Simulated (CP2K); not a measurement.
**TaRu under changes of volume**

One of the cells (16.185 Å³/atom); the others are scaled copies at fixed shape and fractional positions:

```
Ta Ru
1.0
     3.18700    0.00000    0.00000
     0.00000    3.18700    0.00000
     0.00000    0.00000    3.18700
Ta Ru
1 1
Direct
  0.50000 0.50000 0.50000
  0.00000 0.00000 0.00000
```

| Quantity | Value |
| --- | --- |
| Program | CP2K 2026.2 |
| Functional | r2SCAN |
| Potentials or basis | POTENTIAL_UZH Ta GTH-SCAN-q13, Ru GTH-SCAN-q16; TZVP-MOLOPT-SCAN-GTH basis |
| Density cutoff | 9184 eV |
| k mesh | 8 × 8 × 8 |
| Occupations | fermi-dirac, width 0.0259 eV |
| Spin | no spin polarisation |

```csv
volume (Å³/atom),energy over the lowest point (meV/atom),pressure (GPa)
15.214,25.20,12.7
15.538,6.31,6.2
15.861,0.00,0.3
16.185,?,?
16.509,20.00,-9.7
16.833,44.07,-13.9
17.156,76.20,-17.7
```

Question: What does the run at 16.185 Å³/atom give?

Answer: Energy over the lowest point 4.95 meV/atom; pressure -5.0 GPa.

Worked out: A Birch-Murnaghan fit of order 3 (a polynomial in V^(-2/3)) to the other rows has its minimum at 15.88 Å³/atom with B0 = V·E''(V) = 272 GPa and B' = 4.4. It gives 4.94 meV/atom at 16.185 Å³/atom, against the run's 4.95, and -dE/dV = -5.0 GPa, against -5.0.

Energies are extrapolated to zero smearing.

Caveats: the basis of atomic orbitals isn't converged, which shifts pressures, moduli and gaps.

Timing: 7 timed runs behind this (r2SCAN single point; inputs of 2 atoms) took 2.5 to 3.9 min of wall time each (median 2.6 min), on one thread of Arm Neoverse V2. Launch command: `OMP_NUM_THREADS=1 cp2k.psmp -i taru_eos.inp -o taru_eos.out`. The hosts were shared, so the times are rough.
